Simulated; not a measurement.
# C: relaxing cell and atoms, phonons and elastic constants

Aim: for C, 3 runs in a chain (relaxing cell and atoms, phonons and elastic constants).

Method: DFT LDA, scalar-relativistic, plane waves, PAW.

**Experimental background.**

“Orientation Dependence of Cathodoluminescence and Photoluminescence Spectroscopy of Defects in Chemical-Vapor-Deposited Diamond Microcrystal”, 2020, pmc:7730111 reports, for a bulk crystal of C at 300 K: Raman line 1330.6 cm⁻¹.

From “Equation of state of cubic boron nitride at high pressures and temperatures”, 2007, arxiv:cond-mat/0702656, for a bulk crystal of C: bulk modulus 444.8 ± 0.8 GPa.

From “Characterization of the Materials Synthesized by High Pressure-High Temperature Treatment of a Polymer Derived t-BC2N Ceramic”, 2011, pmc:5448883, for a powder of C: lattice constant a 3.567 Å.

The runs below are set against these values where they give the same quantity.

### 1 The starting structure

Symmetry: Fd-3m, No. 227, cubic system. Conventional cell: a = 3.567 Å, b = 3.567 Å, c = 3.567 Å, α = 90.00°, β = 90.00°, γ = 90.00°. C (site symmetry -43m) has 4 C at 1.54 Å as nearest neighbours.

Structure file:

```
C
1.0
     0.00000    1.78350    1.78350
     1.78350    0.00000    1.78350
     1.78350    1.78350    0.00000
C
2
Direct
  0.00000 0.00000 0.00000
  0.25000 0.25000 0.25000
```

### 2 Relaxing cell and atoms: C, no spin

The input, input.yaml:

```yaml
crystal:
  lattice:
    - [0.0, 1.7835, 1.7835]
    - [1.7835, 0.0, 1.7835]
    - [1.7835, 1.7835, 0.0]
  atoms:
    - { symbol: C, position: [0.0, 0.0, 0.0] }
    - { symbol: C, position: [0.25, 0.25, 0.25] }
scf:
  occupations: { method: fixed }
output:
  forces: true
  stress: true
  eigenvalues: true
hamiltonian:
  xc: lda
kpoints:
  mp_grid: { grid: [10, 10, 10] }
relax:
  f_tol: 0.002
  cell: { stress_tol: 0.02 }
```

Command:

```console
> dft run input.yaml --threads 8 --pin off --max-ram 24576MiB --backend cpu --events-out ev --progress --plain --runs-dir out
```

Standard output:

```text
Warning: RAYON_NUM_THREADS=8 ignored (pool sized by the plan → 8); use --threads N
Engine: dft, aarch64-unknown-linux-gnu
Pseudopotentials: kind: paw
Pseudopotential: C, paw, valence charge 4, recommended cutoff 420 eV (normal), C.paw
Functional definition: SPW92
  exchange = slater_x
  correlation = pw_c
Crystal: 2 atoms, lattice volume = 11.346 Å³
Basis set: ecut = 420 eV, 229 PW (Γ)
Bands: 8, of which v1, the nominal top of the filled ones, is band 4 counted from 1 (3 counted from 0)
Symmetry: 48 space group operations
Space group: Fd-3m (ITA 227), of the structure as read, at distance tolerance 2.2e-5 Å
k-points: 47 of 1000
Non-local potential: C, projectors of the file, l = 0: 2, l = 1: 2, l = 2: 1
PAW form: soft (Blöchl's): semilocal exchange-correlation on the pseudo side does not see the compensation charge
PAW frozen core: C, regenerated for the run's functional, and the local potential with it (the file was generated under x = pbe(κ = 0.804, μ = 0.2195149727645171), c = pbe(β = 0.06672455060314922))
PAW one-centre angular grid: C, 110 points (default); XC on 64 Gauss nodes
Initial density: superposition of atomic densities (neutral atoms: chi_scale 0, normalization atom), corrected by the library's trained network
Initial wavefunctions: pseudopotential atomic-orbital guess
Functional: x = slater, c = lda
SCF iter   1: F=—  HF=-485.971624 eV  |F-HF|=—  |Δ(HF+E_count)|=         —  Δρ=7.10e-3  dr2=1.97e-3  ethr=1.77e-3  ⟨swp⟩=3.9  Hψ=2240  notcnv=0  defer=70
preconditioner: auto → none  [insulator: Δε(μ)=4.135 eV  Ē_g=19.477 eV  n_scr=0 (ndim 8)  ℏωp=31.2 eV  f_vac=0.000  ε∞_Penn≈3.6]
SCF iter   2: F=—  HF=-485.971088 eV  |F-HF|=—  |Δ(HF+E_count)|=   5.36e-4  Δρ=3.36e-3  dr2=4.36e-4  ethr=2.47e-5  ⟨swp⟩=1.4  Hψ=772  notcnv=0  defer=74
SCF iter   3: F=—  HF=-485.970966 eV  |F-HF|=—  |Δ(HF+E_count)|=   1.22e-4  Δρ=7.81e-5  dr2=5.68e-7  ethr=5.46e-6  ⟨swp⟩=2.0  Hψ=462  notcnv=0  defer=90
SCF iter   4: F=—  HF=-485.970967 eV  |F-HF|=—  |Δ(HF+E_count)|=   8.01e-7  Δρ=2.89e-5  dr2=4.44e-8  ethr=7.10e-9  ⟨swp⟩=2.7  Hψ=554  notcnv=0
iter 5 did not close the SCF: its close was put off for the readings that it lacked (scf_convergence_deferred on its scf_iter line)
SCF iter   5: F=-485.970967 eV  HF=-485.970967 eV  |F-HF|=5.82e-10  |Δ(HF+E_count)|=   4.14e-9  Δρ=3.31e-6  dr2=9.51e-10  ethr=5.55e-10  ⟨swp⟩=2.3  Hψ=567  notcnv=0
SCF iter   6: F=-485.970967 eV  HF=-485.970967 eV  |F-HF|=5.68e-13  |Δ(HF+E_count)|=  4.38e-10  Δρ=4.16e-7  dr2=4.24e-12  ethr=1.19e-11  ⟨swp⟩=2.7  Hψ=1719  notcnv=0
SCF 1 converged in 6 iterations: F = -485.970967 eV  dr2 = 4.24e-12
relax step   1: F+E_penalty+E_count = -485.97096697 eV  Δ(F+E_penalty+E_count) = +0.000e0 eV  max|allowed force component| = 1.850e-17 eV/Å  Δτ_max = 0.0000 Å  P = -13.205 GPa  Ω = 11.346 Å³  (6 SCF iters, dr2 threshold 1.00e-7 eV, accepted)
Crystal: 2 atoms, lattice volume = 11.142 Å³
Initial density: handed on by an earlier stage of this run
Initial wavefunctions: those handed on with the density
iter 1 solved again at ethr=3.09e-5 eV; its pass at ethr=3.10e-3 eV (dr2=2.47e-3 eV) is discarded
SCF iter   1: F=—  HF=-485.985477 eV  |F-HF|=—  |Δ(HF+E_count)|=         —  Δρ=5.04e-3  dr2=2.40e-3  ethr=3.09e-5  ⟨swp⟩=1.0  Hψ=2539  notcnv=0  defer=49
preconditioner: auto → none  [insulator: Δε(μ)=4.216 eV  Ē_g=19.752 eV  n_scr=0 (ndim 8)  ℏωp=31.5 eV  f_vac=0.000  ε∞_Penn≈3.5]
SCF iter   2: F=—  HF=-485.984524 eV  |F-HF|=—  |Δ(HF+E_count)|=   9.53e-4  Δρ=1.65e-3  dr2=2.67e-4  ethr=3.01e-5  ⟨swp⟩=3.0  Hψ=657  notcnv=0  defer=91
SCF iter   3: F=—  HF=-485.984417 eV  |F-HF|=—  |Δ(HF+E_count)|=   1.06e-4  Δρ=1.25e-4  dr2=6.27e-7  ethr=3.34e-6  ⟨swp⟩=2.3  Hψ=655  notcnv=0  defer=91
SCF iter   4: F=—  HF=-485.984419 eV  |F-HF|=—  |Δ(HF+E_count)|=   1.54e-6  Δρ=4.26e-6  dr2=7.59e-10  ethr=2.50e-9  ⟨swp⟩=5.3  Hψ=1915  notcnv=0
SCF iter   5: F=-485.984419 eV  HF=-485.984419 eV  |F-HF|=2.39e-12  |Δ(HF+E_count)|=  4.11e-10  Δρ=4.08e-7  dr2=4.13e-12  ethr=9.49e-12  ⟨swp⟩=1.0  Hψ=1128  notcnv=0
SCF 2 converged in 5 iterations: F = -485.984419 eV  dr2 = 4.13e-12
relax step   2: F+E_penalty+E_count = -485.98441897 eV  Δ(F+E_penalty+E_count) = -1.345e-2 eV  max|allowed force component| = 9.252e-17 eV/Å  Δτ_max = 0.0000 Å  P = -5.111 GPa  Ω = 11.142 Å³  energy of the carried Pulay correction = +1.695e-3 eV  (5 SCF iters, dr2 threshold 2.00e-7 eV, accepted)
Crystal: 2 atoms, lattice volume = 11.016 Å³
Basis set: ecut = 420 eV, 181 PW (Γ)
iter 1 solved again at ethr=1.23e-5 eV; its pass at ethr=3.10e-3 eV (dr2=9.81e-4 eV) is discarded
SCF iter   1: F=—  HF=-485.987834 eV  |F-HF|=—  |Δ(HF+E_count)|=         —  Δρ=3.20e-3  dr2=9.53e-4  ethr=1.23e-5  ⟨swp⟩=1.3  Hψ=2516  notcnv=0  defer=49
preconditioner: auto → none  [insulator: Δε(μ)=4.231 eV  Ē_g=19.920 eV  n_scr=0 (ndim 8)  ℏωp=31.6 eV  f_vac=0.000  ε∞_Penn≈3.5]
SCF iter   2: F=—  HF=-485.987457 eV  |F-HF|=—  |Δ(HF+E_count)|=   3.77e-4  Δρ=1.05e-3  dr2=1.06e-4  ethr=1.19e-5  ⟨swp⟩=3.0  Hψ=656  notcnv=0  defer=91
SCF iter   3: F=—  HF=-485.987416 eV  |F-HF|=—  |Δ(HF+E_count)|=   4.14e-5  Δρ=7.92e-5  dr2=2.46e-7  ethr=1.33e-6  ⟨swp⟩=2.3  Hψ=608  notcnv=0  defer=90
SCF iter   4: F=-485.987416 eV  HF=-485.987416 eV  |F-HF|=1.99e-10  |Δ(HF+E_count)|=   1.39e-7  Δρ=2.73e-6  dr2=2.79e-10  ethr=2.50e-9  ⟨swp⟩=6.0  Hψ=1982  notcnv=0
SCF 3 converged in 4 iterations: F = -485.987416 eV  dr2 = 2.79e-10
relax step   3: F+E_penalty+E_count = -485.98741597 eV  Δ(F+E_penalty+E_count) = -2.997e-3 eV  max|allowed force component| = 1.388e-16 eV/Å  Δτ_max = 0.0000 Å  P = +0.191 GPa  Ω = 11.016 Å³  energy of the carried Pulay correction = +2.749e-3 eV  (4 SCF iters, dr2 threshold 2.00e-7 eV, accepted)
Crystal: 2 atoms, lattice volume = 11.021 Å³
iter 1 solved again at ethr=1.57e-8 eV; its pass at ethr=3.10e-3 eV (dr2=1.26e-6 eV) is discarded
SCF iter   1: F=—  HF=-485.987381 eV  |F-HF|=—  |Δ(HF+E_count)|=         —  Δρ=1.15e-4  dr2=1.22e-6  ethr=1.57e-8  ⟨swp⟩=1.0  Hψ=2438  notcnv=0
preconditioner: auto → none  [insulator: Δε(μ)=4.209 eV  Ē_g=19.913 eV  n_scr=0 (ndim 8)  ℏωp=31.6 eV  f_vac=0.000  ε∞_Penn≈3.5]
SCF iter   2: F=—  HF=-485.987381 eV  |F-HF|=—  |Δ(HF+E_count)|=   4.87e-7  Δρ=3.78e-5  dr2=1.36e-7  ethr=1.53e-8  ⟨swp⟩=2.0  Hψ=559  notcnv=0
SCF iter   3: F=-485.987381 eV  HF=-485.987381 eV  |F-HF|=8.40e-11  |Δ(HF+E_count)|=   5.52e-8  Δρ=2.79e-6  dr2=3.03e-10  ethr=1.14e-9  ⟨swp⟩=5.0  Hψ=1719  notcnv=0
SCF 4 converged in 3 iterations: F = -485.987381 eV  dr2 = 3.03e-10
relax step   4: F+E_penalty+E_count = -485.98738083 eV  Δ(F+E_penalty+E_count) = +3.514e-5 eV  max|allowed force component| = 1.480e-16 eV/Å  Δτ_max = 0.0000 Å  P = -0.003 GPa  Ω = 11.021 Å³  energy of the carried Pulay correction = +2.712e-3 eV  (3 SCF iters, dr2 threshold 9.11e-8 eV, accepted)
Initial wavefunctions: pseudopotential atomic-orbital guess (no wavefunctions were taken with the density)
iter 1 solved again at ethr=2.35e-8 eV; its pass at ethr=3.10e-3 eV (dr2=1.88e-6 eV) is discarded
SCF iter   1: F=—  HF=-485.985227 eV  |F-HF|=—  |Δ(HF+E_count)|=         —  Δρ=2.48e-4  dr2=9.61e-7  ethr=2.35e-8  ⟨swp⟩=2.5  Hψ=3264  notcnv=0  defer=74
preconditioner: auto → none  [insulator: Δε(μ)=4.205 eV  Ē_g=19.914 eV  n_scr=0 (ndim 8)  ℏωp=31.6 eV  f_vac=0.000  ε∞_Penn≈3.5]
SCF iter   2: F=—  HF=-485.985225 eV  |F-HF|=—  |Δ(HF+E_count)|=   2.06e-6  Δρ=1.22e-4  dr2=2.08e-7  ethr=1.20e-8  ⟨swp⟩=1.0  Hψ=376  notcnv=0  defer=10
SCF iter   3: F=—  HF=-485.985225 eV  |F-HF|=—  |Δ(HF+E_count)|=   1.13e-7  Δρ=6.70e-6  dr2=5.89e-10  ethr=2.60e-9  ⟨swp⟩=1.9  Hψ=523  notcnv=0  defer=11
SCF iter   4: F=—  HF=-485.985225 eV  |F-HF|=—  |Δ(HF+E_count)|=  5.50e-10  Δρ=5.78e-7  dr2=8.27e-12  ethr=7.36e-12  ⟨swp⟩=1.1  Hψ=388  notcnv=0  defer=11
SCF iter   5: F=-485.985225 eV  HF=-485.985225 eV  |F-HF|=0.00e0  |Δ(HF+E_count)|=  1.71e-12  Δρ=1.79e-8  dr2=1.01e-14  ethr=1.00e-12  ⟨swp⟩=6.2  Hψ=1800  notcnv=0
SCF 5 converged in 5 iterations: F = -485.985225 eV  dr2 = 1.01e-14
relax step   5: F+E_penalty+E_count = -485.98522539 eV  Δ(F+E_penalty+E_count) = +2.155e-3 eV  max|allowed force component| = 1.145e-16 eV/Å  Δτ_max = 0.0000 Å  P = -0.322 GPa  Ω = 11.021 Å³  stress off target by 3.22e-1 GPa  SCF on the basis re-selected at this cell (its energy is not comparable with the rows above)  (5 SCF iters)
basis re-selected at this cell: Δ(F+E_penalty+E_count) = +2.155e-3 eV, ΔP = -0.319 GPa vs the last step (what re-selecting the basis moved, of the pressure what is left beyond the Pulay correction that the steps carried, after the strain that the cell walked since its last selection, with what the two solves' SCF thresholds leave and, on support functions, any second-order correction that the steps lacked; it is no measure of the basis error at this ecutwfc). This SCF's stress stands 3.22e-1 GPa from its target on what of the cell is left free (relax.cell.stress_tol is 2.00e-2 GPa) and its largest allowed force component is 1.14e-16 eV/Å (relax.f_tol is 2.00e-3 eV/Å): not within both, so this SCF does not close the relaxation
Crystal: 2 atoms, lattice volume = 11.013 Å³
iter 1 solved again at ethr=4.43e-8 eV; its pass at ethr=3.10e-3 eV (dr2=3.54e-6 eV) is discarded
SCF iter   1: F=—  HF=-485.985295 eV  |F-HF|=—  |Δ(HF+E_count)|=         —  Δρ=1.92e-4  dr2=3.44e-6  ethr=4.43e-8  ⟨swp⟩=1.0  Hψ=2438  notcnv=0
preconditioner: auto → none  [insulator: Δε(μ)=4.208 eV  Ē_g=19.924 eV  n_scr=0 (ndim 8)  ℏωp=31.6 eV  f_vac=0.000  ε∞_Penn≈3.5]
SCF iter   2: F=—  HF=-485.985294 eV  |F-HF|=—  |Δ(HF+E_count)|=   1.36e-6  Δρ=6.30e-5  dr2=3.84e-7  ethr=4.30e-8  ⟨swp⟩=2.0  Hψ=559  notcnv=0
SCF iter   3: F=-485.985294 eV  HF=-485.985294 eV  |F-HF|=3.78e-10  |Δ(HF+E_count)|=   1.52e-7  Δρ=4.84e-6  dr2=9.12e-10  ethr=2.50e-9  ⟨swp⟩=5.0  Hψ=1906  notcnv=0
SCF 6 converged in 3 iterations: F = -485.985294 eV  dr2 = 9.12e-10
relax step   6: F+E_penalty+E_count = -485.98529395 eV  Δ(F+E_penalty+E_count) = -6.856e-5 eV  max|allowed force component| = 8.558e-17 eV/Å  Δτ_max = 0.0000 Å  P = -0.002 GPa  Ω = 11.013 Å³  energy of the carried Pulay correction = +6.103e-5 eV  (3 SCF iters, dr2 threshold 2.00e-7 eV, accepted)
iter 1 solved again at ethr=7.79e-9 eV; its pass at ethr=3.10e-3 eV (dr2=6.23e-7 eV) is discarded
SCF iter   1: F=—  HF=-485.985294 eV  |F-HF|=—  |Δ(HF+E_count)|=         —  Δρ=4.83e-6  dr2=9.15e-10  ethr=7.79e-9  ⟨swp⟩=2.5  Hψ=3282  notcnv=0  defer=74
preconditioner: auto → none  [insulator: Δε(μ)=4.207 eV  Ē_g=19.924 eV  n_scr=0 (ndim 8)  ℏωp=31.6 eV  f_vac=0.000  ε∞_Penn≈3.5]
SCF iter   2: F=—  HF=-485.985294 eV  |F-HF|=—  |Δ(HF+E_count)|=  3.34e-10  Δρ=2.33e-6  dr2=2.15e-10  ethr=1.14e-11  ⟨swp⟩=1.9  Hψ=439  notcnv=0  defer=74
SCF iter   3: F=-485.985294 eV  HF=-485.985294 eV  |F-HF|=0.00e0  |Δ(HF+E_count)|=  1.20e-10  Δρ=1.10e-7  dr2=5.69e-13  ethr=1.00e-12  ⟨swp⟩=6.8  Hψ=2240  notcnv=0
SCF 7 converged in 3 iterations: F = -485.985294 eV  dr2 = 5.69e-13
relax step   7: F+E_penalty+E_count = -485.98529395 eV  Δ(F+E_penalty+E_count) = -2.240e-11 eV  max|allowed force component| = 1.665e-16 eV/Å  Δτ_max = 0.0000 Å  P = -0.006 GPa  Ω = 11.013 Å³  stress off target by 5.56e-3 GPa  SCF on the basis re-selected at this cell (its energy is not comparable with the rows above)  (3 SCF iters)
basis re-selected at this cell: Δ(F+E_penalty+E_count) = -2.240e-11 eV, ΔP = -0.003 GPa vs the last step (what re-selecting the basis moved, of the pressure what is left beyond the Pulay correction that the steps carried, after the strain that the cell walked since its last selection, with what the two solves' SCF thresholds leave and, on support functions, any second-order correction that the steps lacked; it is no measure of the basis error at this ecutwfc). This SCF's stress stands 5.56e-3 GPa from its target on what of the cell is left free (relax.cell.stress_tol is 2.00e-2 GPa) and its largest allowed force component is 1.67e-16 eV/Å (relax.f_tol is 2.00e-3 eV/Å): within both
SCF converged after 3 iterations
Free energy (F): -485.985294 eV
Harris-Foulkes:  -485.985294 eV  (|F-HF|=0.00e0)
Internal energy: -485.985294 eV  (E = F + TS)
E sigma→0 (E₀):  -485.985294 eV
Fermi energy:    13.602326 eV
--- Per-component energies (eV) ---
  E_band       = 36.058931
  E_kinetic    = 186.500571
  E_local      = -122.224419  (includes V_loc(G=0)·N_el)
  E_nonlocal   = 55.778005
  E_hartree    = 26.160143
  E_xc         = -97.210410
  E_vxc        = -121.031510  (∫ρ·V_xc dr)
  E_paw        = -183.709270  (= ΣΔE_a)
  E_vpaw       = -15.284013  (= ΣTr[D̂ρ^β])
  E_aug_tail   = 0.000017  (compensation charges beyond the density's cutoff)
  E_ewald      = -351.405597
  E_core_change = 0.125665  (= ΣΔE_core)
  E_smearing   = -0.000000  (= −TS)
  E_closure    = 0.000000  (closes the sum)
  Σ components = -485.985294   (vs F -485.985294, Δ=0.00e0)
--- Forces (eV/Å), atoms counted from 1 ---
  atom   1  C     -0.00000000    -0.00000000    -0.00000000
  atom   2  C      0.00000000     0.00000000     0.00000000
  max |Σ_I F_I| component: 1.16e-17 eV/Å
--- Stress (GPa, compression-positive) ---
       -0.005560      -0.000000       0.000000
       -0.000000      -0.005560      -0.000000
        0.000000      -0.000000      -0.005560
  P = ⅓ Tr σ = -0.0056 GPa (-0.056 kbar)
--- Band table (eV; the first three rows and the last of 47) ---
  k-point 0: bands = ["-8.1262", "13.6023", "13.6023", "13.6023", "19.2258", "19.2258", "19.2258", "27.7746"]
  k-point 1: bands = ["-7.8444", "11.8991", "13.1370", "13.1370", "19.8247", "19.8247", "20.2195", "27.9319"]
  k-point 2: bands = ["-7.0030", "8.6534", "12.2365", "12.2365", "20.9769", "20.9769", "21.5657", "28.3622"]
  k-point 46: bands = ["1.5347", "1.5347", "5.1952", "5.1952", "23.0217", "23.0217", "27.3822", "27.3822"]
--- Relaxed structure (5 steps of the walk, 5 accepted, 2 SCFs on fresh bases) ---
  F+E_penalty+E_count = -485.98529395 eV   max|allowed force component| = 1.665e-16 eV/Å   (the final SCF, on the basis selected at the relaxed cell)
  cell:  # Å, volume = 11.0134 Å³
    - [2.177475392182725e-34, 1.7658906483991539, 1.7658906483991539]
    - [1.7658906483991539, -8.379498538472826e-35, 1.7658906483991539]
    - [1.7658906483991539, 1.7658906483991539, 2.0898986853673324e-35]
  atoms:
    - { symbol: C, position: [2.6715281386784444e-36, 2.9527416269603856e-36, 1.546674185550678e-36] }
    - { symbol: C, position: [0.25, 0.25, 0.25] }
```

Run time: 0.9 s. Hardware: 8 threads of Arm Neoverse V1, shared host; peak memory 0.26 GiB.

Step by step:

```
step  E - E(step 1) (eV/cell)  largest force component (eV/Å)  pressure (GPa)  volume (Å³)
   1                   0.0000                          0.0000          -13.20        11.35
   2                  -0.0135                          0.0000           -5.11        11.14
   3                  -0.0164                          0.0000            0.19        11.02
   4                  -0.0164                          0.0000            0.00        11.02
   5                  -0.0143                          0.0000           -0.32        11.02
   6                  -0.0143                          0.0000            0.00        11.01
   7                  -0.0143                          0.0000           -0.01        11.01
```

Step 1 is the start. Steps 5, 7 each repeat the geometry before them on a plane-wave basis chosen anew, so the energy can jump there without any move.

Lengths and angles in the start's conventional setting:

|  | before | after | change |
| --- | --- | --- | --- |
| a (Å) | 3.567 | 3.532 | -1.0 % |
| b (Å) | 3.567 | 3.532 | -1.0 % |
| c (Å) | 3.567 | 3.532 | -1.0 % |
| volume (Å³/atom) | 5.67 | 5.51 | -2.9 % |
| shortest distance (Å) | 1.545 | 1.529 | -1.0 % |
| space group (0.01 Å) | Fd-3m | Fd-3m | same |

Forces and stress were held to the start's 48 operations: a distortion of lower symmetry was not tested.

(Part 1 of 2 ends here.)
